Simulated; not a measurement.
# K3RhF6: a trial structure relaxed, part 3 of 3

Aim: relax K3RhF6 from this start, structure listed in a database for this formula (Fm-3m, No. 225), and see where it ends.

DFT PBE, scalar-relativistic, plane waves, PAW. Earlier steps stand in the parts before.

### Step 4. Changed: occupations.method tetrahedron, width left out

input.yaml reads:

```yaml
crystal:
  lattice:
    - [0.0, 4.41057351, 4.41057351]
    - [4.41057351, 0.0, 4.41057351]
    - [4.41057351, 4.41057351, 0.0]
  atoms:
    - { symbol: K, position: [0.25, 0.25, 0.25] }
    - { symbol: K, position: [0.75, 0.75, 0.75] }
    - { symbol: K, position: [0.5, 0.5, 0.5] }
    - { symbol: Rh, position: [0.0, 0.0, 0.0] }
    - { symbol: F, position: [0.22406612, 0.22406612, 0.77593388] }
    - { symbol: F, position: [0.22406612, 0.77593388, 0.77593388] }
    - { symbol: F, position: [0.77593388, 0.77593388, 0.22406612] }
    - { symbol: F, position: [0.22406612, 0.77593388, 0.22406612] }
    - { symbol: F, position: [0.77593388, 0.22406612, 0.77593388] }
    - { symbol: F, position: [0.77593388, 0.22406612, 0.22406612] }
basis:
  ecutwfc: 420
kpoints:
  mp_grid: { grid: [6, 6, 6] }
hamiltonian:
  xc: pbe
scf:
  occupations: { method: tetrahedron }
output:
  forces: true
  eigenvalues: true
  stress: true
relax:
  adjacent_minimum: "off"
  f_tol: 0.01
  max_steps: 80
  cell: { stress_tol: 0.05 }
```

The run is started by

```bash
dft run input.yaml --threads 1 --pin off --max-ram 2560MiB --backend cpu --events-out ev --progress --plain --runs-dir out
```

Standard output:

```text
Warning: relax: with tetrahedron occupations the Hellmann–Feynman forces and the energy need not agree along the walk (scf.occupations.method in the input reference, under Limitations); prefer a smearing scheme for the relaxation and re-run the relaxed geometry with tetrahedron occupations for the final energies/DOS
Warning: output.forces, output.stress, relax.cell or npt_langevin: where a Kohn–Sham band that disperses or a degenerate level is filled in part under the method tetrahedron, the forces or the stress that this run publishes need not agree with its energy (scf.occupations.method in the input reference, under Limitations); prefer a smearing scheme for the forces or the stress
Warning: RAYON_NUM_THREADS=1 ignored (pool sized by the plan → 1); use --threads N
Engine: dft, aarch64-unknown-linux-gnu
Pseudopotentials: kind: paw
Pseudopotential: K, paw, valence charge 9, recommended cutoff 420 eV (normal), K.paw
Pseudopotential: Rh, paw, valence charge 17, recommended cutoff 420 eV (normal), Rh.paw
Pseudopotential: F, paw, valence charge 7, recommended cutoff 420 eV (normal), F.paw
Functional definition: PBE
  parameter kappa = 0.804
  parameter beta = 0.06672455060314922
  exchange = pbe_x(kappa = kappa, mu = beta*pi^2/3)
  correlation = pbe_c(beta = beta)
Crystal: 10 atoms, lattice volume = 171.599 Å³
Basis set: ecut = 420 eV, 3383 PW (Γ), exchange–correlation on 90×90×90 points (8 copies of the dense FFT grid, shifted against one another)
Bands: 53, of which v1, the nominal top of the filled ones, is band 43 counted from 1 (42 counted from 0)
Symmetry: 48 space group operations
Space group: Fm-3m (ITA 225), of the structure as read, at distance tolerance 5.6e-5 Å
k-points: 16 of 216
Non-local potential: K, projectors of the file, l = 0: 3, l = 1: 2, l = 2: 2
Non-local potential: Rh, projectors of the file, l = 0: 3, l = 1: 2, l = 2: 2, l = 3: 1
Non-local potential: F, projectors of the file, l = 0: 2, l = 1: 2, l = 2: 1
PAW form: soft (Blöchl's): semilocal exchange-correlation on the pseudo side does not see the compensation charge
PAW one-centre angular grid: K, 110 points (default); XC on 64 Gauss nodes
PAW one-centre angular grid: Rh, 590 points (default); XC on 64 Gauss nodes
PAW one-centre angular grid: F, 110 points (default); XC on 64 Gauss nodes
Initial density: superposition of atomic densities (neutral atoms: chi_scale 0, normalization atom), corrected by the library's trained network
Initial wavefunctions: pseudopotential atomic-orbital guess
Functional: x = pbe(κ = 0.804, μ = 0.2195149727645171), c = pbe(β = 0.06672455060314922)
SCF iter   1: F=—  HF=-15873.218291 eV  |F-HF|=—  |Δ(HF+E_count)|=         —  Δρ=1.01e-3  dr2=4.08e-4  ethr=1.77e-3  ⟨swp⟩=7.6  Hψ=3378  notcnv=0
preconditioner: auto → Resta (q_TF=auto, 2.432 Å⁻¹)  ε∞=3.5  [insulator: Δε(μ)=2.244 eV  Ē_g=15.117 eV  n_scr=50 (ndim 8)  ℏωp=24.1 eV  f_vac=0.163  ε∞_Penn≈3.5]
SCF iter   2: F=—  HF=-15873.221564 eV  |F-HF|=—  |Δ(HF+E_count)|=   3.27e-3  Δρ=5.11e-4  dr2=9.43e-5  ethr=4.75e-7  ⟨swp⟩=3.6  Hψ=2164  notcnv=0  defer=67
SCF iter   3: F=—  HF=-15873.221802 eV  |F-HF|=—  |Δ(HF+E_count)|=   2.37e-4  Δρ=1.69e-4  dr2=1.66e-5  ethr=1.10e-7  ⟨swp⟩=3.1  Hψ=1621  notcnv=0  defer=67
SCF iter   4: F=—  HF=-15873.221821 eV  |F-HF|=—  |Δ(HF+E_count)|=   1.92e-5  Δρ=4.99e-5  dr2=3.64e-6  ethr=1.93e-8  ⟨swp⟩=2.9  Hψ=1500  notcnv=0  defer=67
SCF iter   5: F=—  HF=-15873.222009 eV  |F-HF|=—  |Δ(HF+E_count)|=   1.88e-4  Δρ=2.72e-5  dr2=9.48e-7  ethr=4.24e-9  ⟨swp⟩=2.7  Hψ=1277  notcnv=0  defer=67
SCF iter   6: F=—  HF=-15873.222009 eV  |F-HF|=—  |Δ(HF+E_count)|=   3.82e-7  Δρ=7.45e-6  dr2=9.28e-8  ethr=1.10e-9  ⟨swp⟩=3.0  Hψ=1221  notcnv=0  defer=67
SCF iter   7: F=—  HF=-15873.222010 eV  |F-HF|=—  |Δ(HF+E_count)|=   1.88e-7  Δρ=1.84e-6  dr2=5.48e-9  ethr=1.08e-10  ⟨swp⟩=3.5  Hψ=1426  notcnv=0  defer=67
SCF iter   8: F=—  HF=-15873.222010 eV  |F-HF|=—  |Δ(HF+E_count)|=   5.23e-9  Δρ=8.73e-7  dr2=8.81e-10  ethr=6.37e-12  ⟨swp⟩=3.3  Hψ=1423  notcnv=0  defer=67
SCF iter   9: F=-15873.222010 eV  HF=-15873.222010 eV  |F-HF|=3.64e-12  |Δ(HF+E_count)|=  1.84e-10  Δρ=1.59e-7  dr2=2.70e-11  ethr=1.00e-12  ⟨swp⟩=3.0  Hψ=3372  notcnv=0
SCF 1 converged in 9 iterations: F = -15873.222010 eV  dr2 = 2.70e-11
relax step   1: F+E_penalty+E_count = -15873.22200958 eV  Δ(F+E_penalty+E_count) = +0.000e0 eV  max|allowed force component| = 1.592e-1 eV/Å  Δτ_max = 0.0000 Å  P = +2.481 GPa  Ω = 171.599 Å³  (9 SCF iters, accepted)
Crystal: 10 atoms, lattice volume = 178.869 Å³
Basis set: ecut = 420 eV, 3479 PW (Γ), exchange–correlation on 90×90×90 points (8 copies of the dense FFT grid, shifted against one another)
Initial density: handed on by an earlier stage of this run
Initial wavefunctions: those handed on with the density
iter 1 solved again at ethr=2.97e-5 eV; its pass at ethr=3.10e-3 eV (dr2=2.56e-2 eV) is discarded
SCF iter   1: F=—  HF=-15873.260846 eV  |F-HF|=—  |Δ(HF+E_count)|=         —  Δρ=4.80e-3  dr2=2.58e-2  ethr=2.97e-5  ⟨swp⟩=3.4  Hψ=3479  notcnv=0
preconditioner: auto → Resta (q_TF=auto, 2.415 Å⁻¹)  ε∞=3.5  [insulator: Δε(μ)=2.157 eV  Ē_g=14.991 eV  n_scr=50 (ndim 8)  ℏωp=23.6 eV  f_vac=0.186  ε∞_Penn≈3.5]
SCF iter   2: F=—  HF=-15873.255263 eV  |F-HF|=—  |Δ(HF+E_count)|=   5.58e-3  Δρ=2.74e-3  dr2=7.18e-3  ethr=2.97e-5  ⟨swp⟩=2.6  Hψ=1346  notcnv=0
SCF iter   3: F=—  HF=-15873.253972 eV  |F-HF|=—  |Δ(HF+E_count)|=   1.29e-3  Δρ=1.19e-3  dr2=2.04e-3  ethr=8.35e-6  ⟨swp⟩=2.8  Hψ=1339  notcnv=0
SCF iter   4: F=—  HF=-15873.253377 eV  |F-HF|=—  |Δ(HF+E_count)|=   5.94e-4  Δρ=2.54e-4  dr2=1.09e-4  ethr=2.37e-6  ⟨swp⟩=3.6  Hψ=1696  notcnv=0
SCF iter   5: F=—  HF=-15873.253375 eV  |F-HF|=—  |Δ(HF+E_count)|=   2.11e-6  Δρ=1.00e-4  dr2=1.11e-5  ethr=1.27e-7  ⟨swp⟩=3.1  Hψ=1453  notcnv=0  defer=2
SCF iter   6: F=—  HF=-15873.253365 eV  |F-HF|=—  |Δ(HF+E_count)|=   1.02e-5  Δρ=2.17e-5  dr2=4.83e-7  ethr=1.29e-8  ⟨swp⟩=4.1  Hψ=1722  notcnv=0  defer=6
SCF iter   7: F=—  HF=-15873.253538 eV  |F-HF|=—  |Δ(HF+E_count)|=   1.73e-4  Δρ=3.25e-6  dr2=2.00e-8  ethr=5.61e-10  ⟨swp⟩=4.4  Hψ=1841  notcnv=0  defer=8
SCF iter   8: F=—  HF=-15873.253538 eV  |F-HF|=—  |Δ(HF+E_count)|=   4.22e-8  Δρ=7.03e-7  dr2=1.44e-9  ethr=2.32e-11  ⟨swp⟩=4.5  Hψ=1684  notcnv=0  defer=11
SCF iter   9: F=-15873.253538 eV  HF=-15873.253538 eV  |F-HF|=2.36e-11  |Δ(HF+E_count)|=   1.84e-9  Δρ=1.53e-7  dr2=8.10e-11  ethr=1.00e-12  ⟨swp⟩=3.0  Hψ=3467  notcnv=0
SCF 2 converged in 9 iterations: F = -15873.253538 eV  dr2 = 8.10e-11
relax step   2: F+E_penalty+E_count = -15873.25353788 eV  Δ(F+E_penalty+E_count) = -3.153e-2 eV  max|allowed force component| = 1.027e-1 eV/Å  Δτ_max = 0.0142 Å  P = +0.320 GPa  Ω = 178.869 Å³  energy of the carried Pulay correction = -1.934e-2 eV  (9 SCF iters, accepted)
Crystal: 10 atoms, lattice volume = 179.205 Å³
iter 1 solved again at ethr=6.08e-7 eV; its pass at ethr=3.10e-3 eV (dr2=5.23e-4 eV) is discarded
SCF iter   1: F=—  HF=-15873.254213 eV  |F-HF|=—  |Δ(HF+E_count)|=         —  Δρ=1.06e-3  dr2=5.11e-4  ethr=6.08e-7  ⟨swp⟩=6.2  Hψ=3445  notcnv=0
preconditioner: auto → Resta (q_TF=auto, 2.414 Å⁻¹)  ε∞=3.5  [insulator: Δε(μ)=2.128 eV  Ē_g=14.927 eV  n_scr=50 (ndim 8)  ℏωp=23.5 eV  f_vac=0.181  ε∞_Penn≈3.5]
SCF iter   2: F=—  HF=-15873.254172 eV  |F-HF|=—  |Δ(HF+E_count)|=   4.09e-5  Δρ=5.12e-4  dr2=1.10e-4  ethr=5.94e-7  ⟨swp⟩=2.0  Hψ=1314  notcnv=0
SCF iter   3: F=—  HF=-15873.254153 eV  |F-HF|=—  |Δ(HF+E_count)|=   1.86e-5  Δρ=2.48e-4  dr2=2.98e-5  ethr=1.28e-7  ⟨swp⟩=2.1  Hψ=1345  notcnv=0
SCF iter   4: F=—  HF=-15873.254137 eV  |F-HF|=—  |Δ(HF+E_count)|=   1.66e-5  Δρ=2.25e-5  dr2=6.67e-7  ethr=3.47e-8  ⟨swp⟩=3.1  Hψ=1433  notcnv=0
SCF iter   5: F=—  HF=-15873.254309 eV  |F-HF|=—  |Δ(HF+E_count)|=   1.72e-4  Δρ=8.52e-6  dr2=1.40e-7  ethr=7.76e-10  ⟨swp⟩=3.5  Hψ=1730  notcnv=0  defer=1
SCF iter   6: F=—  HF=-15873.254309 eV  |F-HF|=—  |Δ(HF+E_count)|=   3.29e-8  Δρ=1.53e-6  dr2=3.25e-9  ethr=1.62e-10  ⟨swp⟩=3.5  Hψ=1373  notcnv=0  defer=1
SCF iter   7: F=-15873.254309 eV  HF=-15873.254309 eV  |F-HF|=1.11e-10  |Δ(HF+E_count)|=   2.67e-9  Δρ=2.30e-7  dr2=9.41e-11  ethr=1.00e-12  ⟨swp⟩=3.0  Hψ=3494  notcnv=0
SCF 3 converged in 7 iterations: F = -15873.254309 eV  dr2 = 9.41e-11
relax step   3: F+E_penalty+E_count = -15873.25430885 eV  Δ(F+E_penalty+E_count) = -7.710e-4 eV  max|allowed force component| = 3.195e-3 eV/Å  Δτ_max = 0.0044 Å  P = -0.003 GPa  Ω = 179.205 Å³  energy of the carried Pulay correction = -2.021e-2 eV  (7 SCF iters, accepted)
[... 11 lines left out ...]
relax step   4: F+E_penalty+E_count = -15873.28111603 eV  Δ(F+E_penalty+E_count) = -2.681e-2 eV  max|allowed force component| = 2.990e-3 eV/Å  Δτ_max = 0.0000 Å  P = +0.294 GPa  Ω = 179.205 Å³  stress off target by 2.94e-1 GPa  SCF on the basis re-selected at this cell (its energy is not comparable with the rows above)  (7 SCF iters)
[... 14 lines left out ...]
relax step   5: F+E_penalty+E_count = -15873.27930804 eV  Δ(F+E_penalty+E_count) = +1.808e-3 eV  max|allowed force component| = 7.055e-4 eV/Å  Δτ_max = 0.0027 Å  P = +0.052 GPa  Ω = 180.342 Å³  energy of the carried Pulay correction = -3.059e-3 eV  (8 SCF iters, accepted)
[... 11 lines left out ...]
relax step   6: F+E_penalty+E_count = -15873.27863461 eV  Δ(F+E_penalty+E_count) = +6.734e-4 eV  max|allowed force component| = 2.200e-3 eV/Å  Δτ_max = 0.0007 Å  P = +0.003 GPa  Ω = 180.600 Å³  energy of the carried Pulay correction = -3.773e-3 eV  (7 SCF iters, accepted)
iter 1 solved again at ethr=8.73e-8 eV; its pass at ethr=3.10e-3 eV (dr2=7.51e-5 eV) is discarded
SCF iter   1: F=—  HF=-15873.280127 eV  |F-HF|=—  |Δ(HF+E_count)|=         —  Δρ=1.72e-4  dr2=2.57e-6  ethr=8.73e-8  ⟨swp⟩=5.6  Hψ=5969  notcnv=0
preconditioner: auto → Resta (q_TF=auto, 2.411 Å⁻¹)  ε∞=3.5  [insulator: Δε(μ)=2.117 eV  Ē_g=14.898 eV  n_scr=50 (ndim 8)  ℏωp=23.4 eV  f_vac=0.186  ε∞_Penn≈3.5]
SCF iter   2: F=—  HF=-15873.281902 eV  |F-HF|=—  |Δ(HF+E_count)|=   1.78e-3  Δρ=8.46e-5  dr2=9.22e-7  ethr=2.99e-9  ⟨swp⟩=3.7  Hψ=1757  notcnv=0
SCF iter   3: F=—  HF=-15873.282350 eV  |F-HF|=—  |Δ(HF+E_count)|=   4.48e-4  Δρ=3.90e-5  dr2=1.67e-7  ethr=1.07e-9  ⟨swp⟩=3.3  Hψ=1610  notcnv=0
SCF iter   4: F=—  HF=-15873.282464 eV  |F-HF|=—  |Δ(HF+E_count)|=   1.14e-4  Δρ=4.56e-6  dr2=7.36e-9  ethr=1.94e-10  ⟨swp⟩=3.2  Hψ=1813  notcnv=0
SCF iter   5: F=—  HF=-15873.282465 eV  |F-HF|=—  |Δ(HF+E_count)|=   1.07e-6  Δρ=7.13e-7  dr2=3.86e-10  ethr=8.55e-12  ⟨swp⟩=3.6  Hψ=1733  notcnv=0
SCF iter   6: F=-15873.282465 eV  HF=-15873.282465 eV  |F-HF|=4.73e-11  |Δ(HF+E_count)|=   1.56e-8  Δρ=1.69e-7  dr2=5.85e-11  ethr=1.00e-12  ⟨swp⟩=4.0  Hψ=2586  notcnv=0
SCF 7 converged in 6 iterations: F = -15873.282465 eV  dr2 = 5.85e-11
relax step   7: F+E_penalty+E_count = -15873.28246522 eV  Δ(F+E_penalty+E_count) = -3.831e-3 eV  max|allowed force component| = 2.225e-3 eV/Å  Δτ_max = 0.0000 Å  P = +0.021 GPa  Ω = 180.600 Å³  stress off target by 2.09e-2 GPa  SCF on the basis re-selected at this cell (its energy is not comparable with the rows above)  (6 SCF iters)
basis re-selected at this cell: Δ(F+E_penalty+E_count) = -3.831e-3 eV, ΔP = +0.018 GPa vs the last step (what re-selecting the basis moved, of the pressure what is left beyond the Pulay correction that the steps carried, after the strain that the cell walked since its last selection, with what the two solves' SCF thresholds leave and, on support functions, any second-order correction that the steps lacked; it is no measure of the basis error at this ecutwfc). This SCF's stress stands 2.09e-2 GPa from its target on what of the cell is left free (relax.cell.stress_tol is 5.00e-2 GPa) and its largest allowed force component is 2.22e-3 eV/Å (relax.f_tol is 1.00e-2 eV/Å): within both
SCF converged after 6 iterations
Stability not checked: this state was not tested for a lower state beside it, because cold or Methfessel-Paxton smearing, or corrected tetrahedra, fill the levels in a way that the test cannot read (fill_not_monotonic; see scf.lower_state_search)
Free energy (F): -15873.282465 eV
Harris-Foulkes:  -15873.282465 eV  (|F-HF|=4.73e-11)
Internal energy: -15873.282465 eV  (E = F + TS)
E sigma→0 (E₀):  -15873.282465 eV
Fermi energy:    4.209546 eV
--- Per-component energies (eV) ---
  E_band       = -891.935722
  E_kinetic    = 2570.292139
  E_local      = -9137.483858  (includes V_loc(G=0)·N_el)
  E_nonlocal   = 834.391153
  E_hartree    = 3489.548219
  E_xc         = -1105.692788
  E_vxc        = -1385.852904  (∫ρ·V_xc dr)
  E_paw        = -7134.556493  (= ΣΔE_a)
  E_vpaw       = -752.393075  (= ΣTr[D̂ρ^β])
  E_aug_tail   = 0.013726  (compensation charges beyond the density's cutoff)
  E_ewald      = -5389.794563
  E_smearing   = -0.000000  (= −TS)
  E_closure    = 0.000000  (closes the sum)
  Σ components = -15873.282465   (vs F -15873.282465, Δ=0.00e0)
--- Forces (eV/Å), atoms counted from 1 ---
  atom   1  K     -0.00000000    -0.00000000     0.00000000
  atom   2  K      0.00000000     0.00000000    -0.00000000
  atom   3  K      0.00000000    -0.00000000    -0.00000000
  atom   4  Rh    -0.00000000    -0.00000000     0.00000000
  atom   5  F     -0.00000000     0.00000000     0.00222483
  atom   6  F     -0.00222483    -0.00000000    -0.00000000
  atom   7  F     -0.00000000     0.00000000    -0.00222483
  atom   8  F     -0.00000000     0.00222483    -0.00000000
  atom   9  F      0.00000000    -0.00222483     0.00000000
  atom  10  F      0.00222483     0.00000000     0.00000000
  max |Σ_I F_I| component: 3.40e-18 eV/Å
--- Stress (GPa, compression-positive) ---
        0.020904      -0.000000      -0.000000
       -0.000000       0.020904      -0.000000
       -0.000000      -0.000000       0.020904
  P = ⅓ Tr σ = 0.0209 GPa (0.209 kbar)
--- Band table (eV; the first three rows and the last of 16) ---
  k-point 0: bands = ["-74.0977", "-41.9887", "-41.9887", "-41.9887", "-25.3027", "-25.2934", "-24.0121", "-18.4023", "-18.1613", "-18.1613", "-18.0872", "-18.0872", "-18.0872", "-8.8033", "-8.8033", "-8.8033", "-8.7599", "-8.7599", "-8.7599", "-7.5737", "-7.5737", "-7.5737", "-1.6329", "-1.6329", "-1.3777", "-0.7489", "-0.7489", "-0.7489", "-0.1191", "-0.1191", "-0.1191", "0.7942", "0.7942", "0.7942", "0.8394", "0.8394", "0.8394", "1.2422", "1.2422", "1.2422", "4.0726", "4.0726", "4.0726", "6.4716", "6.4716", "7.5912", "10.7585", "10.7585", "11.2623", "11.2623", "11.2623", "11.8516", "11.8516"]
  k-point 1: bands = ["-74.0978", "-41.9888", "-41.9888", "-41.9888", "-25.3019", "-25.2939", "-24.0121", "-18.4108", "-18.1687", "-18.1687", "-18.0801", "-18.0798", "-18.0798", "-8.7988", "-8.7988", "-8.7953", "-8.7611", "-8.7611", "-8.7551", "-7.5809", "-7.5773", "-7.5773", "-1.5860", "-1.5860", "-1.3063", "-0.7469", "-0.7261", "-0.7261", "-0.1798", "-0.1489", "-0.1489", "0.7385", "0.7444", "0.7444", "0.8110", "0.8162", "0.8162", "1.2127", "1.2127", "1.2236", "4.0865", "4.0939", "4.0939", "6.5036", "6.5036", "7.8529", "10.8644", "10.8644", "11.1525", "11.3755", "11.3755", "11.5767", "11.8251"]
  k-point 2: bands = ["-74.0978", "-41.9888", "-41.9888", "-41.9887", "-25.2999", "-25.2953", "-24.0120", "-18.4268", "-18.1807", "-18.1807", "-18.0679", "-18.0679", "-18.0668", "-8.7882", "-8.7882", "-8.7754", "-8.7654", "-8.7654", "-8.7494", "-7.5949", "-7.5844", "-7.5844", "-1.4816", "-1.4816", "-1.1337", "-0.7346", "-0.6754", "-0.6754", "-0.3269", "-0.2222", "-0.2222", "0.5313", "0.6258", "0.6258", "0.7955", "0.7955", "0.8501", "1.1497", "1.1497", "1.1812", "4.1126", "4.1348", "4.1348", "6.5672", "6.5672", "8.5519", "10.4716", "11.1449", "11.1449", "11.5912", "11.6181", "11.6181", "11.7459"]
  k-point 15: bands = ["-74.0978", "-41.9887", "-41.9887", "-41.9887", "-25.2980", "-25.2966", "-24.0123", "-18.4180", "-18.1727", "-18.1577", "-18.0906", "-18.0899", "-18.0692", "-8.7883", "-8.7808", "-8.7795", "-8.7571", "-8.7429", "-8.7379", "-7.5862", "-7.5763", "-7.5739", "-1.7035", "-1.5533", "-1.1985", "-0.7976", "-0.6478", "-0.5685", "-0.2485", "-0.0965", "-0.0906", "0.6317", "0.6803", "0.6823", "0.6825", "0.7338", "0.7432", "0.9705", "1.0628", "1.1873", "4.0954", "4.1743", "4.2095", "6.3601", "6.5419", "9.8926", "10.3964", "10.5588", "10.9611", "11.4280", "11.6838", "11.9808", "12.1477"]
--- Relaxed structure (5 steps of the walk, 5 accepted, 2 SCFs on fresh bases) ---
  F+E_penalty+E_count = -15873.28246522 eV   max|allowed force component| = 2.225e-3 eV/Å   (the final SCF, on the basis selected at the relaxed cell)
  cell:  # Å, volume = 180.6003 Å³
    - [-8.27997953320417e-34, 4.486380680664808, 4.486380680664808]
    - [4.486380680664808, -5.4387125514571005e-34, 4.486380680664808]
    - [4.486380680664808, 4.486380680664808, -1.935644258590219e-34]
  atoms:
    - { symbol: K, position: [0.25, 0.25, 0.25] }
    - { symbol: K, position: [0.7500000000000001, 0.7500000000000001, 0.7500000000000001] }
    - { symbol: K, position: [0.5, 0.5, 0.5] }
    - { symbol: Rh, position: [-2.3598611002088935e-19, 9.832754584203696e-20, 4.9163772921018214e-20] }
    - { symbol: F, position: [0.22255975559650837, 0.22255975559650837, 0.7774402444034916] }
    - { symbol: F, position: [0.22255975559650842, 0.7774402444034916, 0.7774402444034916] }
    - { symbol: F, position: [0.7774402444034916, 0.7774402444034916, 0.22255975559650842] }
    - { symbol: F, position: [0.22255975559650837, 0.7774402444034916, 0.22255975559650842] }
    - { symbol: F, position: [0.7774402444034916, 0.22255975559650842, 0.7774402444034916] }
    - { symbol: F, position: [0.7774402444034916, 0.22255975559650837, 0.22255975559650842] }
```

It took 62 s on 1 thread of Arm Neoverse V2, shared host; peak memory 0.47 GiB.

```
    run     ending       energy change  pressure (GPa)  gap (eV)  force (eV/Å)  cycles  time
 step 3  converged                   0             0.0      2.12          0.00       -  64 s
variant  converged  0.0 meV/atom (σ→0)             0.0      2.12          0.00      53  62 s
```

The changed input (smearing) leaves the energy the same to the digits printed.

### Step 5. Results

This closing draws on all 3 parts. Changes of volume or cell count from the first structure of part 1.

Formation energies count from the elements, computed with the same settings in runs not shown here.

```
                          quantity                                                                      value
               cell (conventional)  a = 8.973 Å, b = 8.973 Å, c = 8.973 Å, α = 90.00°, β = 90.00°, γ = 90.00°
                       space group                                                            Fm-3m (No. 225)
                            volume                                                              18.06 Å³/atom
                   gap on the mesh                                                                    2.12 eV
formation energy from the elements                                                             -2.348 eV/atom
```

**Reading.** The space group stayed Fm-3m, and from the first guess the volume went from 17.16 to 18.06 Å³/atom. With -2.35 eV/atom it lies under the elements, which doesn't yet make it stable against other compounds of them.

The gaps are Kohn-Sham values of a semilocal functional, not quasiparticle or optical gaps. Such gaps usually fall short of the measured ones.
